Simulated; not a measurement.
# LaRh3B2

**The experiment.** The Crystallography Open Database holds a cell as deposited of hexagonal LaRh3B2 (space group P6/mmm), temperature not stated (1983, doi:10.1016/0304-8853(83)90060-4): a, c = 5.483, 3.141 Å, 13.63 Å³/atom.

Level of theory: DFT, PBE, scalar-relativistic, no spin polarisation; plane waves to 420 eV with PAW datasets, 6×6×10 k-mesh, Gaussian smearing of 0.05 eV. The datasets are the program's generated set soft_2.

```cif
data_structure
_symmetry_space_group_name_H-M 'P6/mmm'
_symmetry_Int_Tables_number 191
_cell_length_a 5.4907
_cell_length_b 5.4907
_cell_length_c 3.1737
_cell_angle_alpha 90.000
_cell_angle_beta 90.000
_cell_angle_gamma 120.000
_cell_volume 82.86
loop_
_atom_site_label
_atom_site_type_symbol
_atom_site_symmetry_multiplicity
_atom_site_Wyckoff_symbol
_atom_site_fract_x
_atom_site_fract_y
_atom_site_fract_z
_atom_site_occupancy
La1 La 1 a 0.00000 0.00000 0.00000 1
B1 B 2 c 0.33333 0.66667 0.00000 1
Rh1 Rh 3 g 0.50000 0.00000 0.50000 1
```

The chain of runs began from a cell as deposited in COD, expanded in volume.

The cell above was scaled in volume, and shape and atoms were relaxed at each volume within its symmetry. Energies are counted from the cell above.

The cell is relaxed to zero pressure at this level.

```
V (Å³/atom)  ΔE (meV/atom)  P from the stress (GPa)
     13.051          28.55                    12.67
     13.258          14.69                     8.83
     13.534           3.55                     4.18
     13.810           0.00                     0.01
     14.087           3.26                    -3.73
     14.363          12.64                    -7.09
     14.777          36.79                   -11.47
     15.191          71.39                   -15.17
```

Task: Do the energies and the pressures agree? Compare −ΔE/ΔV between neighbouring points (1 meV/Å³ = 0.1602 GPa) with the mean of their pressures.

Result: 
```
interval (Å³/atom)  −ΔE/ΔV (GPa)  mean P (GPa)
    13.05 to 13.26          10.7          10.8
    13.26 to 13.53           6.5           6.5
    13.53 to 13.81           2.1           2.1
    13.81 to 14.09          -1.9          -1.9
    14.09 to 14.36          -5.4          -5.4
    14.36 to 14.78          -9.3          -9.3
    14.78 to 15.19         -13.4         -13.3
```
They differ by 0.06 GPa at most.

Task: What do the two routes give for V0, B0 and B0′?

Result: A third-order Birch–Murnaghan fit of the energies: V0 = 13.81 Å³/atom, B0 = 197 GPa, B0′ = 4.5. A polynomial of P in ln V, with B = −dP/d ln V at P = 0: V0 = 13.81 Å³/atom, B0 = 197 GPa, B0′ = 4.5.

B0·V0 = 197.2 GPa × 13.81 Å³ = 17.00 eV/atom sets the scale: near the minimum ΔE ≈ ½ B0 V0 x², with x = V/V0 − 1, and a pressure of 2.0 GPa squeezes the volume by about 1 %. At the ends of the curve: x = −5.5 % predicts 25.8 meV/atom and the run gives 28.5; x = +10.0 % predicts 84.9 meV/atom and the run gives 71.4. The curve is steeper than the parabola on the compressed side and flatter on the expanded side: the bulk modulus rises with pressure.

**Against experiment.** PBE gives 5.491, 3.174 Å and 13.81 Å³/atom, +1.3 % in volume (+0.4 % in length) from the database's cell. The axes miss by +0.1 %, +1.0 %. PBE usually overestimates volumes by a few per cent.

Scalar-relativistic only: spin–orbit splittings of the heavy atoms' levels are missing. The run is a metal.

Wall time of the runs with 6 atoms in the input, where recorded: PBE fixed-volume relaxation (7 runs), 6.6 to 8 s each; PBE single point, 20 s. They ran on 4 threads of Arm Neoverse V2. Launch command: `dft run input.yaml --threads 4 --pin off --max-ram 7168MiB --backend cpu --events-out ev --progress --plain --runs-dir out`. This isn't a like-for-like benchmark. The hosts were shared, and the program was a development build.
